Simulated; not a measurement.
# Zone-centre phonons of Ni3Sn at 5 GPa: input and output

All numbers below come from DFT PBE, scalar-relativistic, plane waves, PAW.

Launched with:
```bash
dft run input.yaml --threads 2 --pin off --max-ram 7168MiB --backend cpu --events-out ev --progress --plain --runs-dir out
```

Input (bare energies are in eV):
```yaml
crystal:
  lattice:
    - [0.0, 2.9440865727, 2.9440865727]
    - [2.9440865727, 0.0, 2.9440865727]
    - [2.9440865727, 2.9440865727, 0.0]
  atoms:
    - { symbol: Ni, position: [0.5, 0.5, 0.5] }
    - { symbol: Ni, position: [0.25, 0.25, 0.25] }
    - { symbol: Ni, position: [0.75, 0.75, 0.75] }
    - { symbol: Sn, position: [0.0, 0.0, 0.0] }
basis:
  ecutwfc: 420
kpoints:
  mp_grid: { grid: [12, 12, 12] }
hamiltonian:
  xc: pbe
scf:
  occupations: { method: fermi_dirac, width: 0.15 }
output:
  eigenvalues: true
phonons:
  method: dfpt
  eigenvectors: true
```

Results section of the output:
```
--- Phonons (Γ-DFPT): 3 representative perturbations + reference, on 163 of 1728 k-points (Σ response iterations 11) ---
  k mesh reduced under 8 symmetry operations, with k and −k counted as one. Each operation leaves every solved displacement unchanged or reverses it
  ASR residual: 6.067e-4 → 0.000e0 eV/Å²; symmetrization residual: 5.859e-6 eV/Å²
  ASR residual per site (eV/Å²): 5.44e-4 6.07e-4 6.07e-4 2.72e-5
  Γ frequencies (cm⁻¹): 0.00 0.00 0.00 167.31 167.31 167.31 177.12 177.12 177.12 236.36 236.36 236.36
  non-analytic LO–TO correction: not included (Born effective charges unavailable; polar crystals: no LO–TO splitting at Γ)
```

Time: 94 s on 2 threads of Intel(R) Xeon(R) Processor @ 2.70GHz, with other jobs on the host, peak memory 1.4 GiB.

In a metal, frequencies and elastic constants depend on the k mesh and the smearing, soft modes and shear constants most. Spin polarisation was left out, and a magnetic state may lie lower. Other phases may be more stable at this pressure.